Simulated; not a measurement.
**MgTl under changes of volume**

One of the cells (23.877 Å³/atom); the others are scaled copies at fixed shape and fractional positions:

```
CELL_PARAMETERS angstrom
3.62800 0.00000 0.00000
0.00000 3.62800 0.00000
0.00000 0.00000 3.62800
ATOMIC_POSITIONS crystal
Tl 0.50000 0.50000 0.50000
Mg 0.00000 0.00000 0.00000
```

| Property | Result |
| --- | --- |
| Program | unnamed code |
| Functional | PBEsol |
| Potentials or basis | built-in PAW |
| Cutoff | 420 eV (not typed: the program's choice for these potentials) |
| k mesh | 7 × 7 × 7 |
| Occupations | fermi-dirac, width 0.05 eV |
| Spin | no spin polarisation |

```tsv
volume (Å³/atom)	energy over the lowest point (meV/atom)	pressure (GPa)
22.444	5.30	2.0
22.922	1.13	0.9
23.399	0.00	-0.1
23.877	1.58	-0.9
24.354	?	?
24.832	11.72	-2.3
25.309	19.77	-2.8
```

What does the run at 24.354 Å³/atom give?

Energy over the lowest point 5.57 meV/atom; pressure -1.6 GPa.

Worked out: A Birch-Murnaghan fit of order 3 (a polynomial in V^(-2/3)) to the other rows has its minimum at 23.35 Å³/atom with B0 = V·E''(V) = 45 GPa and B' = 4.6. It gives 5.57 meV/atom at 24.354 Å³/atom, against the run's 5.57, and -dE/dV = -1.7 GPa, against -1.6.

Energies are extrapolated to zero smearing.

Caveats: the PAW data sets come from PBE, with cores solved anew for the run's functional, which leaves a small shift of forces and pressure.

Time and hardware: 7 timed runs behind this (PBEsol single point; inputs of 2 atoms) took 0.75 to 0.92 s of wall time each (median 0.77 s), on 2 threads of Intel Xeon Platinum 8259CL (Skylake/Cascade Lake). Launch command: `dft run input.yaml --threads 2 --pin off --max-ram 5632MiB --backend cpu --events-out ev --progress --plain --runs-dir out`. The hosts were shared, so the times are rough. The program was a development build.
